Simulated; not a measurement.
Runs of the program on GdP. It takes space group Fm-3m (No. 225, cubic). The conventional cell has a = 5.740 Å, b = 5.740 Å, c = 5.740 Å, α = 90.00°, β = 90.00°, γ = 90.00°. Gd (site symmetry m-3m) has 6 P at 2.87 Å as nearest neighbours. P (site symmetry m-3m) has 6 Gd at 2.87 Å as nearest neighbours. The cell comes from a database or a generator and needn't be the stable form of this composition.

```tsv
task	level	spin	U	points for each segment of the path	hubbard projectors	double counting	gap on the mesh (eV)	pressure (GPa)	moment (μB)
band structure	PBEsol	non-collinear, ferromagnetic start, SOC	-	14	-	-	none	(a)	6.93
projected density of states	PBEsol+U	collinear, ferromagnetic start	Gd f U = 8 eV	-	ortho-atomic (the default)	fll (the default)	none	-3.1	7.00
projected density of states	PBEsol+U	collinear, ferromagnetic start	Gd f U = 3 eV	-	ortho-atomic (the default)	fll (the default)	none	-3.4	6.99
projected density of states	PBEsol	collinear, ferromagnetic start	-	-	-	-	none	-3.6	6.98
band structure	PBEsol	collinear, ferromagnetic start	-	14	-	-	none	-3.6	6.98
projected density of states	PBEsol+U	collinear, ferromagnetic start	Gd f U = 1 eV	-	ortho-atomic (the default)	fll (the default)	none	-3.5	6.98
projected density of states	PBEsol+U	collinear, ferromagnetic start	Gd f U = 4 eV	-	ortho-atomic (the default)	fll (the default)	none	-3.4	6.99
projected density of states	PBEsol+U	collinear, ferromagnetic start	Gd f U = 2 eV	-	ortho-atomic (the default)	fll (the default)	none	-3.5	6.99
```

Alike in all rows: potentials or basis built-in PAW; cell as given; k mesh 8 × 8 × 8; cutoff (eV) 420; smearing fermi-dirac 0.05 eV.

Question: Fill in the values left out.

Answer: (a) -3.7.

Caveats: a cell with one magnetic atom can't hold antiferromagnetic order, which such compounds often take; the PAW data sets come from PBE, with cores solved anew for the run's functional, which leaves a small shift of forces and pressure; spin-orbit coupling is left out, which moves the levels of the heavy elements (some runs); the magnetic or orbital state may not be the lowest (some runs); without U or exact exchange the f levels are misplaced, which can shift volumes (some runs); the thresholds are loose for stress (some runs).

A k mesh can miss the band edges, and rows without SOC leave out spin-orbit coupling on Gd.

A gap of «none» marks a metal or a gap under the smearing width.

Cost: 8 timed runs behind this (inputs of 2 atoms) needed 7.4 to 53 s of wall time each (median 8.1 s), on 2 threads of AMD EPYC 7R43 (Zen 3). For example: PBEsol band structure, 7.6 s; PBEsol band structure with spin-orbit coupling, 53 s. Launch command: `dft run input.yaml --threads 2 --pin off --max-ram 5632MiB --backend cpu --events-out ev --progress --plain --runs-dir out`. Each time covers all that its run computed. The hosts were shared, so the times are rough. The program was a development build.
